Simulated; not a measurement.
Input and command of a calculation (plane waves; scalar-relativistic PAW potentials unless the input names others):

```yaml
crystal:
  lattice:
    - [5.5743817492, 0.0, 0.0]
    - [-2.7871908746, 4.8275562052, 0.0]
    - [-1.3935954373, 0.8045927009, 2.4046041096]
  atoms:
    - { symbol: Al, position: [0.0, 0.5, 0.0] }
    - { symbol: Al, position: [0.5, 0.5, 0.0] }
    - { symbol: Al, position: [0.0, 0.0, 0.0] }
    - { symbol: Al, position: [0.5, 0.0, 0.0] }
basis:
  ecutwfc: 420
kpoints:
  mp_grid: { grid: [9, 9, 14] }
hamiltonian:
  xc: pbe
scf:
  occupations: { method: gaussian, width: 0.1 }
  max_iter: 60
output:
  forces: true
  eigenvalues: true
  stress: true
relax:
  adjacent_minimum: "off"
  f_tol: 0.01
  max_steps: 50
  cell: { fix: [a, b, gamma], stress_tol: 0.1 }
  max_displacement: 2.0
```

```bash
dft run input.yaml --threads 8 --pin off --max-ram 20480MiB --backend cpu --events-out ev --progress --plain --runs-dir out
```

Abridged log:
```
The last accepted step is kept in <dir> (removed where the run ends without a failure and the disk answers)
Pseudopotentials: kind: paw
Pseudopotential: Al, paw, valence charge 3, recommended cutoff 420 eV (normal)
Functional definition: PBE
Crystal: 4 atoms, lattice volume = 64.709 Å³
Basis set: ecut = 420 eV, 1277 PW (Γ), exchange–correlation on 80×80×40 points (8 copies of the dense FFT grid, shifted against one another)
Bands: 10, of which v1, the nominal top of the filled ones, is band 6 counted from 1 (5 counted from 0)
Symmetry: 16 space group operations
Space group: R-3m (ITA 166), of the structure as read, at distance tolerance 4.0e-5 Å
k-points: 320 of 1134
Initial density: superposition of atomic densities (neutral atoms: chi_scale 0, normalization atom), corrected by the library's trained network
Initial wavefunctions: pseudopotential atomic-orbital guess
Functional: x = pbe(κ = 0.804, μ = 0.21951497), c = pbe(β = 0.06672455)
SCF iter   1: F=—  HF=-2149.963609 eV  |F-HF|=—  |Δ(HF+E_count)|=         —  Δρ=9.01e-4  dr2=5.21e-4  ethr=1.77e-3  ⟨swp⟩=6.3  Hψ=25262  notcnv=0
SCF iter   2: F=—  HF=-2149.963729 eV  |F-HF|=—  |Δ(HF+E_count)|=   1.19e-4  Δρ=5.25e-4  dr2=1.81e-4  ethr=4.34e-6  ⟨swp⟩=1.8  Hψ=6343  notcnv=0
SCF iter   3: F=—  HF=-2149.963723 eV  |F-HF|=—  |Δ(HF+E_count)|=   5.27e-6  Δρ=6.34e-5  dr2=2.68e-6  ethr=1.51e-6  ⟨swp⟩=1.9  Hψ=4660  notcnv=0
SCF iter   4: F=—  HF=-2149.963787 eV  |F-HF|=—  |Δ(HF+E_count)|=   6.33e-5  Δρ=2.60e-5  dr2=4.11e-7  ethr=2.24e-8  ⟨swp⟩=1.0  Hψ=3165  notcnv=0
SCF iter   5: F=-2149.963787 eV  HF=-2149.963787 eV  |F-HF|=1.28e-9  |Δ(HF+E_count)|=   2.48e-9  Δρ=2.99e-6  dr2=6.03e-9  ethr=3.43e-9  ⟨swp⟩=1.0  Hψ=3130  notcnv=0
SCF iter   6: F=-2149.963787 eV  HF=-2149.963787 eV  |F-HF|=6.05e-11  |Δ(HF+E_count)|=  8.13e-10  Δρ=6.70e-7  dr2=2.97e-10  ethr=5.03e-11  ⟨swp⟩=2.3  Hψ=10727  notcnv=0
SCF 1 converged in 6 iterations: F = -2149.963787 eV  dr2 = 2.97e-10
relax step   1: F+E_penalty+E_count = -2149.96378667 eV  Δ(F+E_penalty+E_count) = +0.000e0 eV  max|allowed force component| = 9.183e-31 eV/Å  Δτ_max = 0.0000 Å  P = +1.781 GPa  Ω = 64.709 Å³  fix = [a, b, gamma]  reactions: a +2.776, b +2.776 GPa; gamma -0.943 GPa/rad (6 SCF iters, dr2 threshold 1.00e-7 eV, accepted)
Crystal: 4 atoms, lattice volume = 64.607 Å³
Basis set: ecut = 420 eV, 1273 PW (Γ), exchange–correlation on 80×80×40 points (8 copies of the dense FFT grid, shifted against one another)
Initial density: handed on by an earlier stage of this run
Initial wavefunctions: those handed on with the density
SCF iter   1: F=—  HF=-2149.964198 eV  |F-HF|=—  |Δ(HF+E_count)|=         —  Δρ=1.50e-4  dr2=1.72e-5  ethr=1.37e-7  ⟨swp⟩=2.3  Hψ=24142  notcnv=0
SCF iter   2: F=—  HF=-2149.964257 eV  |F-HF|=—  |Δ(HF+E_count)|=   5.82e-5  Δρ=6.15e-5  dr2=2.76e-6  ethr=1.37e-7  ⟨swp⟩=1.0  Hψ=3200  notcnv=0
   ...
SCF iter   4: F=-2149.965032 eV  HF=-2149.965032 eV  |F-HF|=3.27e-11  |Δ(HF+E_count)|=   1.44e-8  Δρ=6.12e-7  dr2=2.17e-10  ethr=2.31e-10  ⟨swp⟩=1.1  Hψ=9693  notcnv=0
SCF 4 converged in 4 iterations: F = -2149.965032 eV  dr2 = 2.17e-10
relax step   4: F+E_penalty+E_count = -2149.96503200 eV  Δ(F+E_penalty+E_count) = -2.057e-4 eV  max|allowed force component| = 7.041e-31 eV/Å  Δτ_max = 0.0000 Å  P = +2.334 GPa  Ω = 64.313 Å³  energy of the carried Pulay correction = +1.645e-4 eV  fix = [a, b, gamma]  reactions: a +3.485, b +3.485 GPa; gamma -1.690 GPa/rad (4 SCF iters, dr2 threshold 4.09e-8 eV, accepted)
Crystal: 4 atoms, lattice volume = 64.362 Å³
Basis set: ecut = 420 eV, 1259 PW (Γ), exchange–correlation on 80×80×40 points (8 copies of the dense FFT grid, shifted against one another)
SCF iter   1: F=—  HF=-2149.964974 eV  |F-HF|=—  |Δ(HF+E_count)|=         —  Δρ=2.26e-4  dr2=3.78e-5  ethr=3.07e-7  ⟨swp⟩=2.3  Hψ=24299  notcnv=0
SCF iter   2: F=—  HF=-2149.965027 eV  |F-HF|=—  |Δ(HF+E_count)|=   5.39e-5  Δρ=9.32e-5  dr2=6.14e-6  ethr=3.07e-7  ⟨swp⟩=1.0  Hψ=3200  notcnv=0
SCF iter   3: F=—  HF=-2149.965026 eV  |F-HF|=—  |Δ(HF+E_count)|=   1.48e-6  Δρ=5.46e-6  dr2=9.11e-9  ethr=2.55e-10  ⟨swp⟩=3.3  Hψ=12888  notcnv=0
SCF iter   4: F=-2149.965026 eV  HF=-2149.965026 eV  |F-HF|=6.82e-12  |Δ(HF+E_count)|=   7.18e-9  Δρ=3.41e-7  dr2=6.52e-11  ethr=7.59e-11  ⟨swp⟩=1.0  Hψ=9645  notcnv=0
SCF 5 converged in 4 iterations: F = -2149.965026 eV  dr2 = 6.52e-11
relax step   5: F+E_penalty+E_count = -2149.96502596 eV  Δ(F+E_penalty+E_count) = +6.040e-6 eV  max|allowed force component| = 9.121e-31 eV/Å  Δτ_max = 0.0000 Å  P = +2.233 GPa  Ω = 64.362 Å³  energy of the carried Pulay correction = +1.436e-4 eV  fix = [a, b, gamma]  reactions: a +3.336, b +3.336 GPa; gamma -1.445 GPa/rad (4 SCF iters, dr2 threshold 3.06e-8 eV, accepted)
Initial wavefunctions: pseudopotential atomic-orbital guess (no wavefunctions were taken with the density)
SCF iter   1: F=—  HF=-2149.964861 eV  |F-HF|=—  |Δ(HF+E_count)|=         —  Δρ=1.31e-5  dr2=9.63e-9  ethr=3.06e-8  ⟨swp⟩=3.0  Hψ=34739  notcnv=0
SCF iter   2: F=—  HF=-2149.964924 eV  |F-HF|=—  |Δ(HF+E_count)|=   6.30e-5  Δρ=6.62e-6  dr2=2.50e-9  ethr=8.03e-11  ⟨swp⟩=2.0  Hψ=5173  notcnv=0
SCF iter   3: F=-2149.964924 eV  HF=-2149.964924 eV  |F-HF|=6.82e-11  |Δ(HF+E_count)|=   3.18e-8  Δρ=4.82e-7  dr2=8.14e-11  ethr=1.33e-12  ⟨swp⟩=2.7  Hψ=12925  notcnv=0
SCF 6 converged in 3 iterations: F = -2149.964924 eV  dr2 = 8.14e-11
SCF converged after 3 iterations
Free energy (F): -2149.964924 eV
Harris-Foulkes:  -2149.964924 eV  (|F-HF|=6.82e-11)
Internal energy: -2149.955018 eV  (E = F + TS)
E sigma→0 (E₀):  -2149.959971 eV
Entropy (-TS):   -0.009906 eV (-2.476 meV/atom)
Fermi energy:    8.222514 eV
--- Forces (eV/Å), atoms counted from 1 ---
  atom   1  Al     0.00000000     0.00000000     0.00000000
  atom   2  Al     0.00000000     0.00000000     0.00000000
  atom   3  Al     0.00000000     0.00000000     0.00000000
  atom   4  Al     0.00000000     0.00000000     0.00000000
--- Stress (GPa, compression-positive) ---
        3.542224      -0.360659      -0.096607
       -0.360659       3.125770       0.055776
       -0.096607       0.055776       0.024036
  P = ⅓ Tr σ = 2.2307 GPa (22.307 kbar)
--- Relaxed structure (5 steps of the walk, 5 accepted, 1 SCFs on fresh bases) ---
  F+E_penalty+E_count = -2149.96492402 eV   max|allowed force component| = 8.875e-31 eV/Å   (the final SCF, on the basis selected at the relaxed cell)
  cell:  # Å, volume = 64.3624 Å³
    - [5.57416754, 0.00012366, -0.04886749]
    - [-2.78697667, 4.82743253, 0.04886749]
    - [-1.41460386, 0.81672191, 2.40836765]
  atoms:
    - { symbol: Al, position: [0.0, 0.50000000, 0.0] }
    - { symbol: Al, position: [0.50000000, 0.50000000, 0.0] }
    - { symbol: Al, position: [0.0, 0.0, 0.0] }
    - { symbol: Al, position: [0.5, 0.0, 0.0] }
```

One setting here is unusual or wrong in general: relaxation steps far too long (relax.max_displacement: not typed → 2.0). For this cell it did little harm to the result: the run converged in 23 SCF iterations over all its steps (reference: 23) with an energy at zero smearing within 0.01 meV/atom of the reference's, a relaxed volume of 16.09 Å³/atom, pressure 2.23 GPa, largest force 0.000 eV/Å, no gap on the mesh. A reference run from the same start on usual settings converged, and the end of its own relaxation has a relaxed volume of 16.10 Å³/atom, pressure 2.20 GPa, largest force 0.000 eV/Å, no gap on the mesh (its cell was held, or driven to that pressure on purpose).

Time: 44 s on 8 threads of Intel(R) Xeon(R) Processor @ 2.50GHz (Skylake/Cascade Lake), with other jobs on the host, peak memory 0.6 GiB.